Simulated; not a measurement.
**Formation energy of W2B**

Level of theory: DFT, r²SCAN, scalar-relativistic, no spin polarisation; plane waves to 500 eV with PAW datasets, Γ-centred 8×8×8 mesh, 0.05 eV Gaussian smearing. The datasets are the program's generated set soft_2.

The chain of runs began from a cell as deposited in COD, expanded in volume.

It takes space group I4/mcm (No. 140, tetragonal). Conventional cell: a = 5.566 Å, b = 5.566 Å, c = 4.751 Å, α = 90.00°, β = 90.00°, γ = 90.00°. Around B (site symmetry 422) lie 2 B at 2.38 Å and 8 W at 2.38 Å. W (site symmetry m2m) is surrounded by 4 B at 2.38 Å and 3 W at 2.68 to 2.69 Å. (Shells end 15 % past the nearest neighbour.)

The elements were computed in their standard states with the same datasets, cutoff and functional. Total energies depend on the potentials used, so only differences within one code and one set of settings carry meaning.

Energy of the relaxed cell (6 atoms, smearing extrapolated to zero): -41903.892 eV. Elements, in eV/atom: B -156.554, W -10397.293.

**Question.** What is the formation energy?

**Answer.** [-41903.892 − (2 × -156.554 + 4 × -10397.293)] / 6 = -0.27 eV/atom, or -26 kJ per mole of atoms.

The value is for 0 K, without zero-point energy. A negative value shows stability against the elements alone, not against other compounds or structures.

Scalar-relativistic only: spin–orbit splittings of the heavy atoms' levels are missing.

The r2SCAN single point behind this (6 atoms in its input) took 39 s (wall time) on 4 threads of Arm Neoverse V2, with a peak memory of 0.86 GiB. Launch command: `dft run input.yaml --threads 4 --pin off --max-ram 7168MiB --backend cpu --events-out ev --progress --plain --runs-dir out`. The host was shared, so the time is rough. The program was a development build.
